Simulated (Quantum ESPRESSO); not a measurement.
The system is BeCl2.

```xyz
6
Lattice="-2.6425 4.9035 2.6135 2.6425 -4.9035 2.6135 2.6425 4.9035 -2.6135" Properties=species:S:1:pos:R:3 pbc="T T T"
Cl    1.5485    5.9990    0.0000
Cl    1.0940   -1.0955    2.6135
Cl    1.5485    3.8080    2.6135
Cl    1.0940    1.0955    0.0000
Be    0.0000    0.0000    3.9203
Be    0.0000    0.0000    1.3068
```

* Program: Quantum ESPRESSO 7.5
* Task: single point
* Functional: PBE
* Potentials or basis: SSSP 1.3 efficiency PBE
* Cutoff: 748 eV
* Density cutoff: 5987 eV
* k mesh: 7 × 7 × 7
* Occupations: fermi-dirac, width 0.05 eV
* Spin: no spin polarisation

On this cell: pressure 1.3 GPa; largest force 0.057 eV/Å; band gap on the k mesh 6.57 eV, indirect (least direct gap 6.84 eV).

The same run follows on a disturbed copy (atoms moved at random, drawn with an rms of 0.05 Å):

```
Cl Be
1.0
    -2.64250    4.90350    2.61350
     2.64250   -4.90350    2.61350
     2.64250    4.90350   -2.61350
Cl Be
4 2
Cartesian
  1.5794 5.9717 -0.0101
  1.1162 -1.1121 2.6561
  1.5176 3.8329 2.6414
  1.1137 1.0385 -0.0093
  -0.0251 0.0177 3.9747
  0.0487 -0.0134 1.2988
```

Q: What does the disturbed cell give?

A: The energy moves by +7.0 meV/atom; pressure 1.8 GPa; largest force 0.662 eV/Å; band gap on the k mesh 6.55 eV, indirect (least direct gap 6.80 eV).

Forces in eV/Å, atoms in the order of the input:
```
Cl  -0.129  0.214  0.050
Cl  -0.149  0.085 -0.072
Cl  -0.046 -0.145  0.009
Cl   0.401  0.464  0.148
Be   0.029 -0.365 -0.552
Be  -0.106 -0.253  0.416
```

Stress tensor (GPa, compression positive):
```
1.79 0.61 0.08
0.61 2.03 0.28
0.08 0.28 1.57
```

Caveats: an odd mesh through Γ misses points on the zone boundary, where band edges often lie.

Run times: of two timed runs behind this (PBE single point; inputs of 6 atoms), the shorter needed 4.7 min of wall time and the longer 12 min, on one thread of Intel Xeon Platinum 8375C (Ice Lake). Launch command: `OMP_NUM_THREADS=1 pw.x -in pw.in > pw.out`. The hosts were shared, so the times are rough.
